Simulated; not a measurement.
Crystal: CaNi3.

```
CELL_PARAMETERS angstrom
2.48857 1.43678 7.99706
-2.48857 1.43678 7.99706
0.00000 -2.87355 7.99706
ATOMIC_POSITIONS crystal
Ni 0.50000 0.50000 0.50000
Ni 0.33253 0.33253 0.33253
Ni 0.66747 0.66747 0.66747
Ni 0.58020 0.08266 0.58020
Ni 0.58020 0.58020 0.08266
Ni 0.08266 0.58020 0.58020
Ni 0.41980 0.91734 0.41980
Ni 0.41980 0.41980 0.91734
Ni 0.91734 0.41980 0.41980
Ca 0.00000 0.00000 0.00000
Ca 0.14031 0.14031 0.14031
Ca 0.85969 0.85969 0.85969
```

The cell is a database's computed one.

- Program: an electronic-structure code
- Task: relaxation of cell and atoms
- Functional: BLYP
- Potentials or basis: built-in PAW
- Cutoff: 420 eV (not typed: the program's choice for these potentials)
- k mesh: 6 × 6 × 6
- Occupations: fermi-dirac, width 0.05 eV
- Spin: collinear spin, ferromagnetic start
- Starting moments: [1.0, 1.0, 1.0, 1.0, 1.0, 1.0, 1.0, 1.0, 1.0, 0.0, 0.0, 0.0] μB

At the start: volume 14.30 Å³/atom.

Task: How do energy, volume and symmetry change on relaxing?

Result: It ends after 9 steps and the volume is 15.28 Å³/atom (+6.9 %); space group R-3m (No. 166, to 0.05 Å); moment 2.37 μB per cell.

Step by step:
```
step  energy change (eV)  largest force (eV/Å)  volume (Å³)
   1              0.0000                0.1173       171.56
   2             -0.2341                0.1097       180.13
   3             -0.2543                0.1045       183.02
   4             -0.2579                0.0144       183.24
   5             -0.2581                0.0024       183.22
   6             -0.2581                0.0003       183.22
   7             -0.2624                0.0004       183.22
   8             -0.2624                0.0001       183.32
   9             -0.2624                0.0001       183.32
```

Final structure:
```
Ni Ca
1.0
     2.53727    1.46489    8.22014
    -2.53727    1.46489    8.22014
     0.00000   -2.92979    8.22014
Ni Ca
9 3
Direct
  0.50000 0.50000 0.50000
  0.33221 0.33221 0.33221
  0.66779 0.66779 0.66779
  0.57995 0.08253 0.57995
  0.57995 0.57995 0.08253
  0.08253 0.57995 0.57995
  0.42005 0.91747 0.42005
  0.42005 0.42005 0.91747
  0.91747 0.42005 0.42005
  0.00000 0.00000 0.00000
  0.13991 0.13991 0.13991
  0.86009 0.86009 0.86009
```

Caveat: the plane-wave basis is chosen anew once the cell has moved, so the energies of steps on either side of that aren't comparable; the PAW data sets come from PBE, with cores solved anew for the run's functional, which leaves a small shift of forces and pressure.

Time and hardware: the BLYP cell relaxation behind this (12 atoms in its input) took 12 min of wall time on 4 threads of Intel Xeon at 2.5 GHz (Skylake/Cascade Lake), with a peak memory of 1.5 GiB. The command was `dft run input.yaml --threads 4 --pin off --max-ram 11264MiB --backend cpu --events-out ev --progress --plain --runs-dir out`. The host was shared with other jobs. The program was a development build.
